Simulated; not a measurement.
**Elastic constants of ZnCu (Pm-3m), step by step**

```
CELL_PARAMETERS angstrom
2.91870 0.00000 0.00000
0.00000 2.91870 0.00000
0.00000 0.00000 2.91870
ATOMIC_POSITIONS crystal
Zn 0.50000 0.50000 0.50000
Cu 0.00000 0.00000 0.00000
```

Computed, not measured; unless marked otherwise by r²SCAN, all-electron LAPW, scalar-relativistic. k mesh 14×14×14, strains of ±0.003, Fermi-Dirac smearing of 0.050 eV, basis error target 1 meV/atom. The cell was relaxed by PAW under this functional.

The cell is cubic and carries a residual pressure of -0.07 GPa at this level. Each strain component that symmetry leaves independent is applied at ±0.003 and ±0.006, the ions relax wherever a strain frees them, and the stress (tension positive, GPa) is read. Shears are engineering strains, γ = 2ε.

```tsv
strain	size	σxx	σyy	σzz	σyz	σxz	σxy
xx	-0.006	-1.0256	-0.6086	-0.6086	0.0000	0.0000	0.0000
xx	-0.003	-0.4767	-0.2639	-0.2639	0.0000	0.0000	0.0000
xx	+0.003	0.6119	0.3965	0.3965	0.0000	0.0000	0.0000
xx	+0.006	1.1424	0.7166	0.7166	0.0000	0.0000	0.0000
yz	-0.006	0.0624	0.0657	0.0657	-0.6464	0.0000	0.0000
yz	-0.003	0.0685	0.0693	0.0693	-0.3229	0.0000	0.0000
yz	+0.003	0.0685	0.0693	0.0693	0.3229	0.0000	0.0000
yz	+0.006	0.0624	0.0657	0.0657	0.6464	0.0000	0.0000
```

The slope is [8(σ(+δ) − σ(−δ)) − (σ(+2δ) − σ(−2δ))]/(12δ), and the program imposes the crystal's symmetry on the matrix.

What are the independent elastic constants?

C11 = 181.7, C12 = 109.9, C44 = 107.6 GPa.

Do they meet the Born conditions?

C11 − C12 = 71.7, C11 + 2C12 = 401.6 and C44 = 107.6 GPa must all be positive, so the crystal is elastically stable; that says nothing yet of its phonons.

What moduli does a random aggregate of grains have?

B = (C11 + 2C12)/3 = 133.9 GPa. G_V = (C11 − C12 + 3C44)/5 = 78.9 and G_R = 5(C11 − C12)C44/(4C44 + 3(C11 − C12)) = 59.8, so G_H = 69.3 GPa. Then E = 9BG/(3B + G) = 177.4 GPa, ν = (3B − 2G)/(6B + 2G) = 0.279 and B/G = 1.93, on the ductile side of Pugh's 1.75 (a rule of thumb).

With the density of 8.610 g/cm³, how fast does sound travel, and what Debye temperature follows?

```
direction  slow (m/s)  middle (m/s)  fast (m/s)
    [100]        3535          3535        4594
    [110]        2041          3535        5425
    [111]        2635          2635        5675
```

The mean of v⁻³ over directions and branches gives v_m = 3093 m/s and θ_D = (ħ/k_B) v_m (6π²n)^(1/3) = 398 K, n being atoms per volume. Young's modulus spans 99 to 255 GPa over directions, and the universal anisotropy index is 1.60.

How far do the constants move if PAW replaces LAPW in the same cell?

```
constant  LAPW (GPa)  PAW (GPa)  difference
     C11       181.7      183.0         1.3
     C12       109.9      111.0         1.1
     C44       107.6      107.3        -0.3
```

What happens at 20 GPa (cell relaxed there)?

The volume falls to 0.8936 of its value, and C11 = 278.7, C12 = 198.8, C44 = 152.6 GPa (slopes of the stress), in this structure whether or not another phase takes over.

Limits of these numbers: responses of metals move with mesh and smearing; the frozen-core PAW files of the compared runs were fitted under PBE, their cores solved anew for this functional.

Cost: 3 timed runs behind this (r2SCAN elastic-constant; inputs of 2 atoms) took 3.5 to 11 min of wall time each, on one thread of Arm Neoverse V2. Launch command: `dft run input.yaml --threads 1 --pin off --max-ram 2560MiB --backend cpu --events-out ev --progress --plain --runs-dir out`. The hosts were shared, and the program was a development build.
